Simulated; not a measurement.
# Bi2O3, a database entry at a rescaled volume

```
Bi O
1.0
     5.54421    0.00000    0.00000
     0.00000    5.54421    0.00000
     0.00000    0.00000    5.54421
Bi O
4 6
Cartesian
  4.1582 4.1582 4.1582
  4.1582 1.3861 1.3861
  1.3861 1.3861 4.1582
  1.3861 4.1582 1.3861
  0.0000 2.7721 2.7721
  0.0000 2.7721 0.0000
  2.7721 0.0000 2.7721
  0.0000 0.0000 2.7721
  2.7721 0.0000 0.0000
  2.7721 2.7721 0.0000
```

The numbers come from plane-wave PAW DFT: PBE, spin-orbit coupling, 420 eV, 5×5×5 Γ-centred k points, fermi-dirac occupations (width 0.0108 eV). Nothing was relaxed.

The state carries no moments; the state need not be the lowest.

(1) What does the stress say?

(2) What happens at the Fermi level?

(3) How is the charge shared?

(4) Are the atoms at rest?

Origin: a database entry at a rescaled volume.

Results:

(1) The pressure is 3.9 GPa (compression positive), so with the atoms held at these fractions the cell would first expand.

(2) It is a metal, with about 6.3 states/eV a cell as the mean within 0.25 eV of the Fermi level, mostly O p (68 %), Bi p (15 %) and Bi s (14 %).

(3) Bader charges in e: Bi +1.68, O -1.12. In the mean Bi gives up most and O takes most.

(4) The forces vanish by the symmetry of the sites.

Time and hardware: the run behind this (10 atoms in its input) took 60 s of wall time on 4 threads (processor not recorded). The program was a development build.
